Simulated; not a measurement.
The system is WN2.

```
CELL_PARAMETERS angstrom
2.91641 0.00000 0.00000
-1.45821 2.52569 0.00000
0.00000 0.00000 3.90111
ATOMIC_POSITIONS crystal
W 0.66667 0.33333 0.50000
N 0.00000 0.00000 0.18175
N 0.00000 0.00000 0.81825
```

The cell comes from a database or a generator and needn't be the stable form of this composition.

Base run:

| Property | Result |
| --- | --- |
| Program | unnamed code |
| Functional | PBEsol |
| Potentials or basis | all-electron LAPW, scalar-relativistic |
| Cutoff | 551 eV (chosen from the basis error) |
| Basis error allowed | 0.002 eV/atom |
| k mesh | 10 × 10 × 7 |
| Occupations | fermi-dirac, width 0.05 eV |
| Spin | no spin polarisation |

Its results: pressure -6.0 GPa; largest force 0.020 eV/Å.

Q: The run is repeated on the same cell with these changes: functional from PBEsol to LDA. What comes out?

A: Pressure -12.7 GPa; largest force 0.040 eV/Å.

LDA binds more tightly than PBEsol, so the same cell stands under less pressure.

Wall time of the runs with 3 atoms in the input: LDA band structure, 42 s; PBEsol band structure, 44 s. They ran on 2 threads of Arm Neoverse V1. This isn't a like-for-like benchmark. The hosts were shared, so the times are rough. The program was a development build.
